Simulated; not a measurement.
## Equation of state of LuTe

```
CELL_PARAMETERS angstrom
0.00000 2.98050 2.98050
2.98050 0.00000 2.98050
2.98050 2.98050 0.00000
ATOMIC_POSITIONS crystal
Lu 0.00000 0.00000 0.00000
Te 0.50000 0.50000 0.50000
```

The cell is COD entry 1538178, as deposited and not checked against the literature; nothing was relaxed.

No spin–orbit coupling, which matters for the heavy atoms here.

Levels of theory: DFT, PBEsol, all-electron LAPW, scalar-relativistic; DFT, PBEsol, PAW with the program's default frozen-core files, scalar-relativistic.

For LAPW: a Γ-centred 12×12×12 k mesh, Fermi–Dirac smearing of 0.03 eV, basis error target 1 meV/atom, no spin polarisation. PAW takes a cutoff of 420 eV at this cell (files made with PBE, cores remade for this functional). The runs share mesh, smearing and spin set-up. Plane-wave (PAW) pressures include the program's estimate of the Pulay term.

The cell above is scaled evenly, with fractional coordinates and shape held.

```
V/V(cell)  V (Å³/atom)  P, LAPW (GPa)  P, PAW (GPa)
   0.9400       24.888           4.68          4.66
   0.9600       25.418           2.81          2.79
   0.9800       25.947           1.12          1.10
   0.9900       26.212           0.35          0.33
   1.0000       26.477          -0.39         -0.41
   1.0100       26.742          -1.09         -1.11
   1.0200       27.006              ?             ?
   1.0400       27.536          -2.94         -2.96
   1.0600       28.066          -4.03         -4.05
```

(1) Fill in the row V/V(cell) = 1.0200.

(2) What do Birch–Murnaghan fits to the pressures give?

Results:

(1) P, LAPW (GPa) = -1.74, P, PAW (GPa) = -1.76.

(2) LAPW: V0 = 26.33 Å³/atom, B0 = 73 GPa, B0′ = 4.5; PAW: V0 = 26.33 Å³/atom, B0 = 73 GPa, B0′ = 4.5.

Run times: 18 timed runs behind this (inputs of 2 atoms) needed 6.2 to 36 s of wall time each (median 23 s), on one thread of Arm Neoverse V2. Launch command: `dft run input.yaml --threads 1 --pin off --max-ram 3072MiB --backend cpu --events-out ev --progress --plain --runs-dir out`. The hosts were shared with other jobs. The program was a development build.
